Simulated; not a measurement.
## BN: the effect of functional

The system is BN.

```
CELL_PARAMETERS angstrom
1.27566 0.73650 3.43909
-1.27566 0.73650 3.43909
0.00000 -1.47301 3.43909
ATOMIC_POSITIONS crystal
N 0.66724 0.66724 0.66724
B 0.00033 0.00033 0.00033
```

The cell is a database's computed one.

The cell isn't the ideal one: volume scaled by 1.06.

Alike in all runs:

| Item | Value |
| --- | --- |
| Program | unnamed code |
| Task | single point |
| Potentials or basis | all-electron LAPW, scalar-relativistic |
| Basis error allowed | 0.001 eV/atom |
| k mesh | 12 × 12 × 12 |
| Occupations | fermi-dirac, width 0.05 eV |
| Spin | no spin polarisation |

```csv
functional,cutoff,gap on the mesh (eV),pressure (GPa)
LDA,506 eV (chosen from the basis error),4.03,-16.4
PBEsol,504 eV (chosen from the basis error),4.11,-12.0
r2SCAN,504 eV (chosen from the basis error),?,?
```

What does the run with functional r2SCAN give?

gap on the mesh 4.72 eV; pressure -13.2 GPa.

A k mesh can miss the band edges.

Runs at the PBE level aren't shown here.

Wall time of the runs with 2 atoms in the input: LDA single point, 37 s on one thread of Arm Neoverse V1; r2SCAN single point, 40 s on one thread of Arm Neoverse V1; PBEsol single point, 58 s on one thread of Arm Neoverse N1. Each time covers all that its run computed. The hosts were shared, and the program was a development build.
